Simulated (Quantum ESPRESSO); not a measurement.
HoIn3 under changes of volume

One of the cells (23.911 Å³/atom); the others are scaled copies at fixed shape and fractional positions:

```
CELL_PARAMETERS angstrom
4.57320 0.00000 0.00000
0.00000 4.57320 0.00000
0.00000 0.00000 4.57320
ATOMIC_POSITIONS crystal
Ho 0.00000 0.00000 0.00000
In 0.50000 0.50000 0.00000
In 0.50000 0.00000 0.50000
In 0.00000 0.50000 0.50000
```

| Quantity | Value |
| --- | --- |
| Program | Quantum ESPRESSO 7.5 |
| Functional | PBEsol |
| Potentials or basis | SSSP 1.3 efficiency PBE |
| Cutoff | 748 eV |
| Density cutoff | 5987 eV |
| k mesh | 6 × 6 × 6 |
| Occupations | fermi-dirac, width 0.05 eV |
| Spin | collinear spin, ferromagnetic start |
| Starting moments | [4.0, 0.0, 0.0, 0.0] μB |

```tsv
volume (Å³/atom)	energy over the lowest point (meV/atom)	pressure (GPa)	moment (μB per cell)
22.476	14.36	3.5	3.60
22.955	?	?	?
23.433	1.01	0.8	3.63
23.911	0.00	-0.4	3.63
24.389	2.31	-1.4	3.63
24.868	7.63	-2.3	3.62
25.346	15.58	-3.2	3.62
```

**Question.** What does the run at 22.955 Å³/atom give?

**Answer.** Energy over the lowest point 5.69 meV/atom; pressure 2.1 GPa; moment 3.62 μB per cell.

Worked out: A Birch-Murnaghan fit of order 3 (a polynomial in V^(-2/3)) to the other rows has its minimum at 23.81 Å³/atom with B0 = V·E''(V) = 56 GPa and B' = 4.1. It gives 5.64 meV/atom at 22.955 Å³/atom, against the run's 5.69, and -dE/dV = 2.2 GPa, against 2.1. A parabola through the other rows of the moment, of slope 0.025 μB per Å³/atom there, gives 3.62 μB, against the run's 3.62.

Energies are extrapolated to zero smearing.

Caveats: the potentials were made for another functional, which shifts forces and pressure; the magnetic or orbital state may not be the lowest; without U or exact exchange the f levels are misplaced, which can close gaps and shift moments and volumes.

Time and hardware: 7 timed runs behind this (PBEsol single point; inputs of 4 atoms) took 3.5 to 6 min of wall time each (median 4.8 min), on 2 MPI ranks of Arm Neoverse V1. Launch command: `OMP_NUM_THREADS=1 mpirun -n 2 pw.x -nk 2 -in pw.in > pw.out`. The hosts were shared, so the times are rough.
